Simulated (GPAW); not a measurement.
AlAs, 2 atoms in the cell. Symmetry: Fm-3m, No. 225, cubic system. The conventional cell has a = 5.297 Å, b = 5.297 Å, c = 5.297 Å, α = 90.00°, β = 90.00°, γ = 90.00°. As (site symmetry m-3m) has 6 Al at 2.65 Å as nearest neighbours. Al (site symmetry m-3m) has 6 As at 2.65 Å as nearest neighbours. Measurements of this composition are mostly on another form, of space group No. 216.

| Item | Value |
| --- | --- |
| Program | GPAW 26.7.0 |
| Task | single point |
| Functional | PBE0 |
| Potentials or basis | GPAW PAW data sets (gpaw-data 1.2.1) |
| Cutoff | 450 eV |
| Basis | pw |
| k mesh | 4 × 4 × 4 |
| Occupations | fermi-dirac, width 0.05 eV |
| Spin | no spin polarisation |
| Maxiter | 60 |
| Ranks | 4 |
| exact-exchange share | 0.25 |

Potentials or basis: GPAW PAW data sets (gpaw-data 1.2.1), pw.

Command:

```console
$ OMP_NUM_THREADS=1 mpirun -n 4 gpaw python run.py
```

Hardware: 4 MPI ranks on Arm Neoverse V2, with other jobs on the host.

Q: Estimate the wall time of this run.

A: Run time: 110 s on 4 MPI ranks on Arm Neoverse V2, on a shared host, peak memory 0.17 GiB a rank. Counts: scf iterations 16, plane waves 821, bands 9, k points 8.
